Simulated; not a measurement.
# Cd3Bi under changes of volume

One of the cells (25.030 Å³/atom); the others are scaled copies at fixed shape and fractional positions:

```
CELL_PARAMETERS angstrom
-2.31279 2.31279 4.67943
2.31279 -2.31279 4.67943
2.31279 2.31279 -4.67943
ATOMIC_POSITIONS crystal
Bi 0.00000 0.00000 0.00000
Cd 0.50000 0.50000 0.00000
Cd 0.25000 0.75000 0.50000
Cd 0.75000 0.25000 0.50000
```

The cell comes from a database or a generator and needn't be the stable form of this composition.

```yaml
Program: an electronic-structure code
Functional: PBE
Potentials_or_basis: built-in PAW
Cutoff: "420 eV (not typed: the program's choice for these potentials)"
k_mesh: 8 × 8 × 8
Occupations: fermi-dirac, width 0.05 eV
Spin: no spin polarisation
```

```tsv
volume (Å³/atom)	energy over the lowest point (meV/atom)	pressure (GPa)
23.528	?	?
24.029	18.19	3.7
24.530	8.61	2.5
25.030	2.68	1.4
25.531	0.00	0.4
26.031	0.20	-0.5
26.532	2.97	-1.2
```

**Question.** What does the run at 23.528 Å³/atom give?

**Answer.** Energy over the lowest point 31.88 meV/atom; pressure 5.1 GPa.

Worked out: A Birch-Murnaghan fit of order 3 (a polynomial in V^(-2/3)) to the other rows has its minimum at 25.74 Å³/atom with B0 = V·E''(V) = 45 GPa and B' = 5.0 at fixed shape and positions, which overstates the stiffness. It gives 31.89 meV/atom at 23.528 Å³/atom, against the run's 31.88, and -dE/dV = 5.1 GPa, against 5.1.

Energies are extrapolated to zero smearing.

Cost: 7 timed runs behind this (PBE single point; inputs of 4 atoms) needed 4 to 6.5 s of wall time each (median 4.3 s), on 2 threads of AMD EPYC 7B13 (Zen 3). Launch command: `dft run input.yaml --threads 2 --pin off --max-ram 5120MiB --backend cpu --events-out ev --progress --plain --runs-dir out`. The hosts were shared with other jobs. The program was a development build.
